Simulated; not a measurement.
Ba₂N: a run of the program with trial settings.

```yaml
crystal:
  lattice:
    - [1.9953990947, 1.1520442045, 7.35967]
    - [-1.9953990947, 1.1520442045, 7.35967]
    - [0.0, -2.3040884089, 7.35967]
  atoms:
    - { symbol: Ba, position: [0.2669, 0.2669, 0.2669] }
    - { symbol: Ba, position: [0.7331, 0.7331, 0.7331] }
    - { symbol: "N", position: [0.0, 0.0, 0.0] }
basis:
  ecutwfc: 420
kpoints:
  mp_grid: { grid: [6, 6, 6] }
hamiltonian:
  xc: pw92
scf:
  occupations: { method: methfessel_paxton, width: 0.0044 }
  n_extra_bands: 2
output:
  forces: true
  stress: true
  eigenvalues: true
```

Command:

```bash
dft run input.yaml --threads 1 --pin off --max-ram 1331MiB --backend cpu --events-out ev --progress --plain --runs-dir out
```

From the log (HF is the Harris–Foulkes energy, dr2 the density residual in eV):

```text
basis.fft_grid_basis auto: the FFT boxes are laid along the combinations [[1, 0, -1], [0, 1, -1], [0, 0, 1]] of the cell's own vectors, 3.991, 3.991 and 7.712 Å long. The dense box has 27×27×54 points. Along the cell's own vectors, as sized, it would have 54×54×54, 4.00 times as many. Of the 12 symmetry operations that the crystal satisfies within crystal.symmetry.tolerance (time reversal apart …
scf.n_extra_bands = 2 over 13 filled bands (N_el = 25.0): the run solves 15 bands
Pseudopotential: Ba, paw, valence charge 10, recommended cutoff 420 eV (normal)
Pseudopotential: N, paw, valence charge 5, recommended cutoff 420 eV (normal)
Crystal: 3 atoms, lattice volume = 101.510 Å³
Basis set: ecut = 420 eV, 1987 PW (Γ), FFT grids on a1−a3, a2−a3, a3
Bands: 15, of which v1, the nominal top of the filled ones, is band 13 counted from 1 (12 counted from 0)
Symmetry: 12 space group operations
Space group: R-3m (ITA 166), of the structure as read, at distance tolerance 4.7e-5 Å
k-points: 32 of 216
PAW frozen core: Ba, regenerated for the run's functional, and the local potential with it (the file was generated under x = pbe(κ = 0.804, μ = 0.2195), c = pbe(β = 0.0667))
PAW frozen core: N, regenerated for the run's functional, and the local potential with it (the file was generated under x = pbe(κ = 0.804, μ = 0.2195), c = pbe(β = 0.0667))
Initial density: superposition of atomic densities, corrected by the library's trained network
SCF iter   1: HF=-11934.733884 eV  Δρ=1.14e-2  dr2=2.37e-1
SCF iter   2: HF=-11934.716694 eV  S|Δr|=    0.00e0  Δρ=1.02e-2  dr2=1.24e-1
SCF iter   3: HF=-11934.696172 eV  S|Δr|=    0.00e0  Δρ=1.69e-3  dr2=1.75e-3
SCF iter   4: HF=-11934.695965 eV  S|Δr|=    0.00e0  Δρ=2.68e-4  dr2=1.16e-4
SCF iter   5: HF=-11934.695971 eV  S|Δr|=    0.00e0  Δρ=6.61e-5  dr2=6.10e-6
SCF iter   6: HF=-11934.695974 eV  S|Δr|=    0.00e0  Δρ=2.15e-5  dr2=1.05e-6
SCF iter   7: F=-11934.695974 eV  HF=-11934.695974 eV  S|Δr|=    0.00e0  Δρ=2.81e-6  dr2=1.62e-8
SCF 1 converged in 7 iterations: F = -11934.695974 eV  dr2 = 1.62e-8
SCF converged after 7 iterations
Stability not checked: this state was not tested for a lower state beside it, because cold or Methfessel-Paxton smearing, or corrected tetrahedra, fill the levels in a way that the test cannot read (fill_not_monotonic; see scf.lower_state_search)
Free energy (F): -11934.695974 eV
E sigma→0 (E₀):  -11934.695967 eV
Entropy (-TS):   -0.000025 eV (-0.008 meV/atom)
Fermi energy:    7.812097 eV
--- Forces (eV/Å), atoms counted from 1 ---
  atom   1  Ba     0.00000000     0.00000000     0.21076223
  atom   2  Ba     0.00000000    -0.00000000    -0.21076223
  atom   3  N      0.00000000    -0.00000000     0.00000000
--- Stress (GPa, compression-positive) ---
       -2.263445       0.000000       0.000000
        0.000000      -2.263445       0.000000
        0.000000       0.000000      -1.084529
  P = ⅓ Tr σ = -1.8705 GPa (-18.705 kbar)
```

The inputs are trials, many of them unsound on purpose. Their numbers show the effect of the settings and aren't properties of the material.

Cost: of two timed runs behind this (inputs of 3 atoms), the shorter took 6.4 s of wall time and the longer 6.7 s, on one thread (processor not recorded). Among them: PBE single point, 6.7 s. The program was a development build.
